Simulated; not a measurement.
**Quadrupolar parameters in KTh₆F₂₅**

The cell is a structure deposited in the COD whose atoms were relaxed with PBE, the cell held.

```
K Th F
1.0
     4.15650    2.39976    8.42067
    -4.15650    2.39976    8.42067
     0.00000   -4.79951    8.42067
K Th F
1 6 25
Cartesian
  0.0000 0.0000 0.0000
  2.0833 -1.2028 10.7323
  0.0000 2.4056 10.7323
  -2.0833 -1.2028 10.7323
  -2.0833 1.2028 14.5297
  2.0833 1.2028 14.5297
  0.0000 -2.4056 14.5297
  0.0000 0.0000 11.3737
  0.0000 0.0000 13.8883
  -1.7732 1.0238 6.8049
  0.0000 -2.0475 6.8049
  1.7732 1.0238 6.8049
  1.7732 -1.0238 18.4571
  -1.7732 -1.0238 18.4571
  0.0000 2.0475 18.4571
  0.0000 2.3998 8.4207
  -2.0783 -1.1999 8.4207
  2.0783 -1.1999 8.4207
  2.7010 0.0000 12.6310
  -1.3505 2.3391 12.6310
  -1.3505 -2.3391 12.6310
  -2.7010 0.0000 12.6310
  1.3505 -2.3391 12.6310
  1.3505 2.3391 12.6310
  1.8248 -1.0536 15.2154
  0.0000 2.1071 15.2154
  -1.8248 -1.0536 15.2154
  -1.8248 1.0536 10.0466
  1.8248 1.0536 10.0466
  0.0000 -2.1071 10.0466
  0.0000 0.0000 5.2933
  0.0000 0.0000 19.9687
```

Atoms are numbered from 1 in the order listed; like atoms form one site, named after its first atom.

All values are calculated (DFT, r2SCAN, plane waves and PAW, scalar-relativistic, 500 eV cutoff, Γ-centred 4×4×4 k-points, Fermi–Dirac smearing 0.02 eV), not measured.

C_Q = eQV_zz/h, which is 24.18 MHz for Q = 1 b and V_zz = 10²¹ V/m²; η = (V_xx − V_yy)/V_zz.

³⁹K: I = 3/2, Q = 60.30 mb. Q values from Pyykkö, Mol. Phys. 116, 1328 (2018).

```
site  atoms (order as listed)                                     first shell  V_zz (10²¹ V/m²)     η  C_Q (MHz)
   K                        1                             12 F at 3.15–3.19 Å              0.56  0.00      0.814
  Th         2, 3, 4, 5, 6, 7                              9 F at 2.31–2.53 Å              27.0  0.31          –
  F8                     8, 9                                  3 Th at 2.49 Å             -3.90  0.00          –
 F10   10, 11, 12, 13, 14, 15  2 Th at 2.35 Å, angle 124°; also 1 K at 3.19 Å              3.42  0.32          –
 F16               16, 17, 18                      2 Th at 2.31 Å, angle 180°              5.84  0.43          –
 F19   19, 20, 21, 22, 23, 24                      2 Th at 2.33 Å, angle 149°              5.03  0.38          –
 F25   25, 26, 27, 28, 29, 30  2 Th at 2.37 Å, angle 123°; also 1 K at 3.15 Å              3.72  0.28          –
 F31                   31, 32                                  3 Th at 2.53 Å             -3.15  0.00          –
```

An axis of threefold or higher order runs through K, F8 and F31, so V_zz lies along it and η is zero. At F10, F19 and F25 V_zz runs parallel to the line that joins its two neighbours (within 1°) in each case. At F16 V_zz points along the line of its two bonds (within 1°).

Th, F have no stable isotope with a ground-state quadrupole moment in the table, so no C_Q is given.

Spin–orbit coupling is left out, which shifts gradients on Th by tens of per cent.

Cost: the run behind this (32 atoms in its input) took 2.3 min of wall time on one thread of Intel Xeon 6975P-C (Granite Rapids). The command was `dft run input.yaml --threads 1 --pin off --max-ram 3072MiB --backend cpu --events-out ev --progress --plain --runs-dir out`. The host was shared, and the program was a development build.
